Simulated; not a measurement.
Sb: the effect of functional

Crystal: Sb.

```
Sb
1.0
     3.33202    0.00000    0.00000
    -1.66601    2.88561    0.00000
     0.00000    0.00000    5.43345
Sb
2
Direct
  0.66667 0.33333 0.75000
  0.33333 0.66667 0.25000
```

This isn't the form of Sb at room conditions, which is rhombohedral.

The cell isn't the ideal one: volume scaled by 0.98.

Alike in all runs:

| Quantity | Value |
| --- | --- |
| Program | unnamed code |
| Task | single point |
| Potentials or basis | all-electron LAPW, scalar-relativistic |
| Basis error allowed | 0.001 eV/atom |
| k mesh | 9 × 9 × 5 |
| Occupations | fermi-dirac, width 0.05 eV |
| Spin | no spin polarisation |

Task: One run gave: pressure -0.3 GPa. Which functional did it use?
A. r2SCAN
B. PBEsol
C. LDA

Result: B.

| functional | cutoff | pressure (GPa) |
| --- | --- | --- |
| LDA | 160 eV (chosen from the basis error) | -1.5 |
| PBEsol | 159 eV (chosen from the basis error) | -0.3 |
| r2SCAN | 159 eV (chosen from the basis error) | 2.0 |

Wall-clock times with 2 atoms in the input: LDA single point, 4.6 s; PBEsol single point, 4.8 s; r2SCAN single point, 5.9 s. They ran on one thread of Intel Xeon Platinum 8488C (Sapphire Rapids). This isn't a like-for-like benchmark. The hosts were shared with other jobs. The program was a development build.
